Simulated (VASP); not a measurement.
**AlCu3 under changes of volume**

One of the cells (12.285 Å³/atom); the others are scaled copies at fixed shape and fractional positions:

```xyz
4
Lattice="0.0000 2.9071 2.9071 2.9071 0.0000 2.9071 2.9071 2.9071 0.0000" Properties=species:S:1:pos:R:3 pbc="T T T"
Cu    4.3607    4.3607    4.3607
Cu    1.4536    1.4536    1.4536
Cu    2.9071    2.9071    2.9071
Al    0.0000    0.0000    0.0000
```

The cell comes from a database or a generator and needn't be the stable form of this composition.

* Program: VASP 6.6.1
* Functional: PBE
* Potentials or basis: VASP PAW PBE potentials, release 64 (Cu, Al)
* Cutoff: 520 eV
* k mesh: 8 × 8 × 8
* Occupations: fermi-dirac, width 0.05 eV
* Spin: no spin polarisation

```tsv
volume (Å³/atom)	energy over the lowest point (meV/atom)	pressure (GPa)
11.321	62.64	17.8
11.562	?	?
11.803	21.91	9.8
12.285	2.81	3.6
12.526	0.00	0.5
12.767	1.07	-2.0
```

Problem. What does the run at 11.562 Å³/atom give?

Solution. Energy over the lowest point 39.27 meV/atom; pressure 13.6 GPa.

Worked out: A Birch-Murnaghan fit of order 3 (a polynomial in V^(-2/3)) to the other rows has its minimum at 12.58 Å³/atom with B0 = V·E''(V) = 131 GPa and B' = 4.7. It gives 39.26 meV/atom at 11.562 Å³/atom, against the run's 39.27, and -dE/dV = 13.5 GPa, against 13.6.

Energies are extrapolated to zero smearing.

Time and hardware: 6 timed runs behind this (PBE equation of state; inputs of 4 atoms) took 16 to 21 s of wall time each (median 19 s), on one MPI rank of Intel Xeon 6975P-C (Granite Rapids). Launch command: `mpirun -np 1 vasp_std > vasp.out`. The hosts were shared with other jobs, which can slow a run.
